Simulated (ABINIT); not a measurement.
A calculation with ABINIT 10.8.3 (patched build) of LiSi (native input, structure typed inline):

The input run.abi:

```
pp_dirpath "./"
pseudos "Si.GGA_PBE-JTH.xml, Li.GGA_PBE-JTH.xml"

acell 3*1.0
rprim
     0.0000000000     5.8781915319     5.8781915319
     5.8781915319     0.0000000000     5.8781915319
     5.8781915319     5.8781915319     0.0000000000
ntypat 2
znucl 14 3
natom 4
typat 1 1 2 2
xcart
     3.1106050000     3.1106050000     3.1106050000
     4.6659075000     4.6659075000     4.6659075000
     1.5553025000     1.5553025000     1.5553025000
     0.0000000000     0.0000000000     0.0000000000 Angstrom

ecut 15.0
pawecutdg 30.0
pawxcdev 0

kptopt 1
ngkpt 7 7 7
nshiftk 1
shiftk 0.0 0.0 0.0

ixc 11

nband 11
occopt 3
tsmear 0.05 eV

nstep 100
tolvrs 1.0e-9

iomode 3
prtwf 0
prtden 0
prteig 0
prtebands 0
enunit 2
```

Potentials or basis: JTH PAW PBE v2.0.

Command:

```sh
$ abinit run.abi > log 2>&1
```

The cell comes from a database or a generator and needn't be the stable form of this composition.

Q: Write the same calculation in another form: ASE script, structure typed inline.

A: As run:

run.py

```python
import json, os
import numpy as np
from ase.units import GPa
from ase.calculators.abinit import Abinit, AbinitProfile
from ase import Atoms

atoms = Atoms(['Si', 'Si', 'Li', 'Li'],
              cell=[[0.0, 3.110605, 3.110605], [3.110605, 0.0, 3.110605], [3.110605, 3.110605, 0.0]],
              scaled_positions=[[0.5, 0.5, 0.5], [0.75, 0.75, 0.75], [0.25, 0.25, 0.25], [0.0, 0.0, 0.0]],
              pbc=True)

profile = AbinitProfile(command='abinit', pp_paths=[os.path.abspath('pseudos')])
params = dict(
    pps='pawxml', xc='PBE',
    ecut=408.1708,
    pawecutdg=816.3416,
    pawxcdev=0,
    kptopt=1,
    ngkpt=[7, 7, 7],
    nshiftk=1,
    shiftk=[0.0, 0.0, 0.0],
    ixc=11,
    nband=11,
    occopt=3,
    tsmear=0.05,
    nstep=100,
    tolvrs=1e-09,
    prtwf=0,
    prtden=0,
)

atoms.calc = Abinit(profile=profile, directory='run', **params)
energy = atoms.get_potential_energy()
forces = atoms.get_forces()
stress = atoms.get_stress()
print(f'energy {energy:.6f} eV')
print('forces (eV/A)')
print(np.round(forces, 5))
print('stress (GPa, Voigt, tension positive)', np.round(stress / GPa, 4))
json.dump(dict(energy=energy, forces=forces.tolist(), stress=stress.tolist(), cell=atoms.cell.tolist(), frac=atoms.get_scaled_positions(wrap=False).tolist()), open('results.json', 'w'))
```

Potentials or basis: JTH PAW PBE v2.0.

Launch:

```bash
$ python run.py
```

Both were run:

|  | native input, structure typed inline | ASE script, structure typed inline |
| --- | --- | --- |
| Pressure | 0.0 GPa | 0.0 GPa |
| Band gap on the k mesh | none (metal or under the smearing width) | none (metal or under the smearing width) |
| Valence electrons inside the program's atomic spheres | Si 1.46, 1.45; Li 2.08, 2.09 | Si 1.46, 1.45; Li 2.08, 2.09 |

Keys that steer only the numerical path or the files written may differ.

Cost: two timed runs behind this (PBE single point; inputs of 4 atoms) took 26 s of wall time each, on one thread of Arm Neoverse V1. The hosts were shared with other jobs.
